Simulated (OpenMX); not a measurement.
# TiPd (P1) in OpenMX: convergence with ElectronicTemperature

Aim: find how far ElectronicTemperature must go before the results for TiPd settle, at LDA. This setting moves, with any that are tied to it; all else stays.

All numbers are computed with OpenMX 3.8.5; they aren't measurements. Logs are shortened: lines on timing, memory, paths and dates and some standing lists are left out, and cuts for length are marked.

## (1) The cell of the first run

The typed cell holds 2 atoms: a = 3.180 Å, b = 3.180 Å, c = 3.180 Å, α = 90.00°, β = 90.00°, γ = 90.00°.

The cell isn't the ideal one: atoms moved at random, drawn with an rms of 0.05 Å.

## (2) With ElectronicTemperature 3000 K

TiPd.dat reads:

```
System.CurrrentDirectory             ./
System.Name                          TiPd
DATA.PATH                            ./DFT_DATA13
level.of.stdout                      1
level.of.fileout                     1
Species.Number                       2
<Definition.of.Atomic.Species
  Pd  Pd7.0-s3p2d1           Pd_CA13
  Ti  Ti7.0-s2p2d1           Ti_CA13
Definition.of.Atomic.Species>

Atoms.Number                         2
Atoms.SpeciesAndCoordinates.Unit     FRAC
<Atoms.SpeciesAndCoordinates
    1  Pd   -0.0070110000   -0.0010340000    0.0070500000   8.000  8.000
    2  Ti    0.5070540000    0.4970120000    0.5010160000   6.000  6.000
Atoms.SpeciesAndCoordinates>

Atoms.UnitVectors.Unit               Ang
<Atoms.UnitVectors
     3.1800000000    0.0000000000    0.0000000000
     0.0000000000    3.1800000000    0.0000000000
     0.0000000000    0.0000000000    3.1800000000
Atoms.UnitVectors>

scf.XcType                           LDA
scf.SpinPolarization                 off
scf.ElectronicTemperature            3000.0
scf.energycutoff                     400.0
scf.maxIter                          100
scf.EigenvalueSolver                 band
scf.Kgrid                            7 7 7
scf.Mixing.Type                      rmm-diisk
scf.Init.Mixing.Weight               0.05
scf.Min.Mixing.Weight                0.001
scf.Max.Mixing.Weight                0.3
scf.Mixing.History                   25
scf.Mixing.StartPulay                8
scf.criterion                        1.0e-8
scf.stress.tensor                    on
MD.Type                              nomd
```

Potentials or basis: OpenMX 2013 LDA set, Pd7.0-s3p2d1, Ti7.0-s2p2d1, grid cutoff 400 Ry.

On the command line:

```sh
openmx TiPd.dat -nt 1 > TiPd.std
```

Run time: 58 s. Hardware: 1 thread of AMD EPYC 9R45 (Zen 5), shared host; peak memory 0.66 GiB.

Results:

| Quantity | Value |
| --- | --- |
| Free energy | -4298.2227 eV |
| Pressure | -11.3 GPa |
| Largest force | 0.145 eV/Å |
| Band gap on the k mesh | none (metal or under the smearing width) |
| Mulliken charges | Pd -0.34; Ti +0.34 e |

## (3) With ElectronicTemperature 2000 K

Edit TiPd.dat of step 2 so:

```diff
@@ -27,3 +27,3 @@
 scf.SpinPolarization                 off
-scf.ElectronicTemperature            3000.0
+scf.ElectronicTemperature            2000.0
 scf.energycutoff                     400.0
```

Potentials or basis: OpenMX 2013 LDA set, Pd7.0-s3p2d1, Ti7.0-s2p2d1, grid cutoff 400 Ry.

On the command line:

```sh
openmx TiPd.dat -nt 1 > TiPd.std
```

It took 62 s on 1 thread of AMD EPYC 9R45 (Zen 5), shared host; peak memory 0.66 GiB.

What came out:

* Free energy: -4298.0390 eV
* Pressure: -12.2 GPa
* Largest force: 0.137 eV/Å
* Band gap on the k mesh: none (metal or under the smearing width)
* Mulliken charges: Pd -0.33; Ti +0.33 e

## (4) With ElectronicTemperature 1200 K

Edit TiPd.dat of step 3 so:

```diff
@@ -27,3 +27,3 @@
 scf.SpinPolarization                 off
-scf.ElectronicTemperature            2000.0
+scf.ElectronicTemperature            1200.0
 scf.energycutoff                     400.0
```

On the command line:

```sh
openmx TiPd.dat -nt 1 > TiPd.std
```

Wall time 62 s (1 thread of AMD EPYC 9R45 (Zen 5), shared host); peak memory 0.66 GiB.

What came out:

* Free energy: -4297.9419 eV
* Pressure: -12.8 GPa
* Largest force: 0.135 eV/Å
* Band gap on the k mesh: none (metal or under the smearing width)
* Mulliken charges: Pd -0.33; Ti +0.33 e

## (5) With ElectronicTemperature 800 K

Edit TiPd.dat of step 4 so:

```diff
@@ -27,3 +27,3 @@
 scf.SpinPolarization                 off
-scf.ElectronicTemperature            1200.0
+scf.ElectronicTemperature            800.0
 scf.energycutoff                     400.0
```

On the command line:

```sh
openmx TiPd.dat -nt 1 > TiPd.std
```

It took 60 s on 1 thread of AMD EPYC 9R45 (Zen 5), shared host; peak memory 0.66 GiB.

What came out:

```
Free energy            : -4297.9132 eV
Pressure               : -13.0 GPa
Largest force          : 0.137 eV/Å
Band gap on the k mesh : none (metal or under the smearing width)
Mulliken charges       : Pd -0.33; Ti +0.33 e
```

## (6) With ElectronicTemperature 500 K

Edit TiPd.dat of step 5 so:

```diff
@@ -27,3 +27,3 @@
 scf.SpinPolarization                 off
-scf.ElectronicTemperature            800.0
+scf.ElectronicTemperature            500.0
 scf.energycutoff                     400.0
```

Potentials or basis: OpenMX 2013 LDA set, Pd7.0-s3p2d1, Ti7.0-s2p2d1, grid cutoff 400 Ry.

On the command line:

```sh
openmx TiPd.dat -nt 1 > TiPd.std
```

Wall time 64 s (1 thread of AMD EPYC 9R45 (Zen 5), shared host); peak memory 0.66 GiB.

Results:

```yaml
Free_energy: -4297.9004 eV
Pressure: -13.1 GPa
Largest_force: 0.139 eV/Å
Band_gap_on_the_k_mesh: none (metal or under the smearing width)
Mulliken_charges: Pd -0.33; Ti +0.33 e
```

## (7) With ElectronicTemperature 300 K

Edit TiPd.dat of step 6 so:

```diff
@@ -27,3 +27,3 @@
 scf.SpinPolarization                 off
-scf.ElectronicTemperature            500.0
+scf.ElectronicTemperature            300.0
 scf.energycutoff                     400.0
```

On the command line:

```sh
openmx TiPd.dat -nt 1 > TiPd.std
```

Wall time 66 s (1 thread of AMD EPYC 9R45 (Zen 5), shared host); peak memory 0.66 GiB.

Results:

| Property | Result |
| --- | --- |
| Free energy | -4297.8960 eV |
| Pressure | -13.2 GPa |
| Largest force | 0.140 eV/Å |
| Band gap on the k mesh | none (metal or under the smearing width) |
| Mulliken charges | Pd -0.33; Ti +0.33 e |

## (8) With ElectronicTemperature 150 K

Edit TiPd.dat of step 7 so:

```diff
@@ -27,3 +27,3 @@
 scf.SpinPolarization                 off
-scf.ElectronicTemperature            300.0
+scf.ElectronicTemperature            150.0
 scf.energycutoff                     400.0
```

On the command line:

```sh
openmx TiPd.dat -nt 1 > TiPd.std
```

Wall time 61 s (1 thread of AMD EPYC 9R45 (Zen 5), shared host); peak memory 0.66 GiB.

Results:

| Quantity | Value |
| --- | --- |
| Free energy | -4297.8947 eV |
| Pressure | -13.2 GPa |
| Largest force | 0.140 eV/Å |
| Band gap on the k mesh | none (metal or under the smearing width) |
| Mulliken charges | Pd -0.33; Ti +0.33 e |

## (9) With ElectronicTemperature 75 K

Edit TiPd.dat of step 8 so:

```diff
@@ -27,3 +27,3 @@
 scf.SpinPolarization                 off
-scf.ElectronicTemperature            150.0
+scf.ElectronicTemperature            75.0
 scf.energycutoff                     400.0
```

Potentials or basis: OpenMX 2013 LDA set, Pd7.0-s3p2d1, Ti7.0-s2p2d1, grid cutoff 400 Ry.

On the command line:

```sh
openmx TiPd.dat -nt 1 > TiPd.std
```

TiPd.out:

```text
Required cutoff energy (Ryd) for 3D-grids = 400.0000
      Used cutoff energy (Ryd) for 3D-grids = 437.2883, 437.2883, 437.2883
  Num. of grids of a-, b-, and c-axes = 40, 40, 40

  Num.Grid1.    40
  Num.Grid2.    40
  Num.Grid3.    40

  Cell_Volume =    217.009060754030 (Bohr^3)
  GridVol     =      0.003390766574 (Bohr^3)
  Cell vectors (bohr) of the grid cell (gtv)
    gtv_a =  0.150233216092,  0.000000000000,  0.000000000000
    gtv_b =  0.000000000000,  0.150233216092,  0.000000000000
    gtv_c =  0.000000000000,  0.000000000000,  0.150233216092
    |gtv_a| =  0.150233216092
    |gtv_b| =  0.150233216092
    |gtv_c| =  0.150233216092

***********************************************************

***********************************************************
                  SCF history at MD= 1
***********************************************************

   SCF=   1  NormRD=  1.000000000000  Uele= -29.241310275607
   SCF=   2  NormRD=  1.698749197810  Uele= -29.413283744433
   SCF=   3  NormRD=  1.641699661139  Uele= -29.448931639154
   SCF=   4  NormRD=  0.993852503501  Uele= -29.975757135577
   SCF=   5  NormRD=  0.472747909824  Uele= -30.398483542670
   SCF=   6  NormRD=  0.237117875154  Uele= -30.612471557200
   SCF=   7  NormRD=  0.172084550480  Uele= -30.665319677580
   SCF=   8  NormRD=  0.099550131652  Uele= -30.720535424852
   SCF=   9  NormRD=  0.109114701246  Uele= -30.735454806547
   SCF=  10  NormRD=  0.012331918703  Uele= -30.738517422024
   SCF=  11  NormRD=  0.000845623466  Uele= -30.738009770007
[... 165 lines left out ...]
   sum over m      0.007889304  0.007889304   0.015778607   0.000000000
   sum over m+mul  0.425804413  0.425804413   0.851608826   0.000000000
  px          0    0.996274558  0.996274558   1.992549115   0.000000000
  py          0    0.996260325  0.996260325   1.992520650   0.000000000
  pz          0    0.996262828  0.996262828   1.992525657   0.000000000
   sum over m      2.988797711  2.988797711   5.977595422   0.000000000
  px          1    0.056598508  0.056598508   0.113197015   0.000000000
  py          1    0.056606660  0.056606660   0.113213319   0.000000000
  pz          1    0.056605753  0.056605753   0.113211507   0.000000000
   sum over m      0.169810921  0.169810921   0.339621841   0.000000000
   sum over m+mul  3.158608632  3.158608632   6.317217264   0.000000000
  d3z^2-r^2   0    0.924993998  0.924993998   1.849987997   0.000000000
  dx^2-y^2    0    0.925122756  0.925122756   1.850245512   0.000000000
  dxy         0    0.910524025  0.910524025   1.821048050   0.000000000
  dxz         0    0.910533353  0.910533353   1.821066707   0.000000000
  dyz         0    0.910462972  0.910462972   1.820925943   0.000000000
   sum over m      4.581637104  4.581637104   9.163274208   0.000000000
   sum over m+mul  4.581637104  4.581637104   9.163274208   0.000000000

    2   Ti          Up spin      Down spin     Sum           Diff
            multiple
  s           0    0.993431183  0.993431183   1.986862367   0.000000000
   sum over m      0.993431183  0.993431183   1.986862367   0.000000000
  s           1    0.307509015  0.307509015   0.615018031   0.000000000
   sum over m      0.307509015  0.307509015   0.615018031   0.000000000
   sum over m+mul  1.300940199  1.300940199   2.601880397   0.000000000
  px          0    0.989228848  0.989228848   1.978457696   0.000000000
  py          0    0.989201525  0.989201525   1.978403050   0.000000000
  pz          0    0.989205344  0.989205344   1.978410688   0.000000000
   sum over m      2.967635717  2.967635717   5.935271435   0.000000000
  px          1    0.051655869  0.051655869   0.103311738   0.000000000
  py          1    0.051195235  0.051195235   0.102390471   0.000000000
  pz          1    0.051272745  0.051272745   0.102545491   0.000000000
   sum over m      0.154123850  0.154123850   0.308247699   0.000000000
   sum over m+mul  3.121759567  3.121759567   6.243519134   0.000000000
  d3z^2-r^2   0    0.245826870  0.245826870   0.491653740   0.000000000
  dx^2-y^2    0    0.246255609  0.246255609   0.492511217   0.000000000
  dxy         0    0.306345050  0.306345050   0.612690099   0.000000000
  dxz         0    0.306327245  0.306327245   0.612654490   0.000000000
  dyz         0    0.306495313  0.306495313   0.612990625   0.000000000
   sum over m      1.411250086  1.411250086   2.822500171   0.000000000
   sum over m+mul  1.411250086  1.411250086   2.822500171   0.000000000

***********************************************************
       xyz-coordinates (Ang) and forces (Hartree/Bohr)
***********************************************************

<coordinates.forces
  2
    1    Pd     3.15771   3.17671   0.02242   0.002416004925 -0.000323490728 -0.001016594640
    2    Ti     1.61243   1.58050   1.59323  -0.002476358620  0.000340120469  0.001081624679
coordinates.forces>

***********************************************************
       Fractional coordinates of the final structure
***********************************************************

     1     Pd     0.99298900000000   0.99896600000000   0.00705000000000
     2     Ti     0.50705400000000   0.49701200000000   0.50101600000000
```

TiPd.std:

```text
*******************************************************
 Welcome to OpenMX   Ver. 3.8.5
 Copyright (C), 2002-2014, T. Ozaki
 OpenMX comes with ABSOLUTELY NO WARRANTY.
 This is free software, and you are welcome to
 redistribute it under the constitution of the GNU-GPL.
*******************************************************
[... 218 lines left out ...]
  Uzs   =       0.000000000000
  Uzo   =       0.000000000000
  Uef   =       0.000000000000
  UvdW  =       0.000000000000
  Utot  =    -157.944686647310

*******************************************************
             MD or geometry opt. at MD = 1
*******************************************************

outputting data on grids to files...

The calculation was normally finished.
```

Wall time 61 s (1 thread of AMD EPYC 9R45 (Zen 5), shared host); peak memory 0.66 GiB.

Results:

```
Free energy            : -4297.8943 eV
Pressure               : -13.2 GPa
Largest force          : 0.140 eV/Å
Band gap on the k mesh : none (metal or under the smearing width)
Mulliken charges       : Pd -0.33; Ti +0.33 e
```

## (10) The series at a glance

```tsv
ElectronicTemperature	energy less the tightest run, at zero smearing (meV/atom)	pressure (GPa)	largest force (eV/Å)	SCF cycles	CPU time (s)	peak memory (GiB)
3000 K	-4.79	-11.29	0.145	16	58	0.66
2000 K	3.46	-12.16	0.137	17	62	0.66
1200 K	2.72	-12.75	0.135	17	62	0.66
800 K	1.44	-12.98	0.137	17	60	0.66
500 K	0.66	-13.10	0.139	19	64	0.66
300 K	0.05	-13.16	0.140	19	66	0.66
150 K	-0.09	-13.17	0.140	18	61	0.66
75 K	0.00	-13.17	0.140	18	61	0.66
```

Against the tightest run, the energy stays within 1 meV/atom from 500 K on; the pressure stays within 0.1 GPa from 500 K on; the largest force stays within 0.005 eV/Å from 2000 K on. The tightest run that finished is the yardstick and may itself not be fully converged.

Caveats: the transition metal has a single d function, too few for pressures, volumes and moments; the basis of atomic orbitals isn't converged, which shifts pressures, moduli and gaps.
